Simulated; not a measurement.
The system is TiSe2.

```
Se Ti
1.0
     3.53600    0.00000    0.00000
    -1.76800    3.06227    0.00000
     0.00000    0.00000    6.00400
Se Ti
2 1
Direct
  0.66667 0.33333 0.74480
  0.33333 0.66667 0.25520
  0.00000 0.00000 0.00000
```

Base run:

| Quantity | Value |
| --- | --- |
| Program | unnamed code |
| Functional | BLYP |
| Potentials or basis | built-in PAW |
| Cutoff | 420 eV (not typed: the program's choice for these potentials) |
| k mesh | 9 × 9 × 5 |
| Occupations | fermi-dirac, width 0.05 eV |
| Spin | no spin polarisation |

Its results: band gap on the k mesh none (metal or under the smearing width); pressure 5.9 GPa; largest force 0.177 eV/Å.

Problem. The run is repeated on the same cell with these changes: functional from BLYP to LDA; potentials or basis from built-in PAW to JTH PAW LDA; cutoff from 420 eV (not typed: the program's choice for these potentials) to 1230 eV; valence electrons from 44 to 24. What comes out?

Solution. Band gap on the k mesh none (metal or under the smearing width); pressure -4.7 GPa; largest force 0.264 eV/Å.

Caveats: this functional lacks dispersion, which binds the layers, so the pressure and a relaxed spacing across them are unreliable (some runs); the PAW data sets come from PBE, with cores solved anew for the run's functional, which leaves a small shift of forces and pressure (some runs).

Wall-clock times with 3 atoms in the input: BLYP band structure, 1.9 s; LDA band structure, 5.4 s. They ran on 2 threads of AMD EPYC 9B45 (Zen 5). Launch command: `dft run input.yaml --threads 2 --pin off --max-ram 5120MiB --backend cpu --events-out ev --progress --plain --runs-dir out`. This isn't a like-for-like benchmark. The hosts were shared with other jobs. The program was a development build.
